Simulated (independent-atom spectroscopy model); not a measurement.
Calculated for a thin film: kinematic factor at the mean atomic weight, Rutherford cross section in the laboratory frame with L'Ecuyer screening, area = atoms × cross section. Energy loss, isotope splitting and nuclear resonances are left out, resolution is ideal, and atoms about as light as the ion give no peak. Conditions: 2 MeV ⁴He ions, scattering angle 170°.

Task: Which composition gives this spectrum?

```tsv
energy (keV)	relative intensity
725	7.0
1685	51.8
1784	100.0
```

In this model the signal per atom, relative to the largest, is 0.0175 for the peak at 725, 0.518 for the peak at 1685, 1.00 for the peak at 1784.

A. LaNb₃O₉
B. La₂Nb₂O₃
C. LaNbO₄
D. La₃NbO₇

Result: C. Assignments: 725 O, 1685 Nb, 1784 La. Intensity over signal per atom gives O 7.0/0.0175 ≈ 400, Nb 51.8/0.518 ≈ 100, La 100.0/1.00 ≈ 100, in the ratio 4 : 1 : 1.
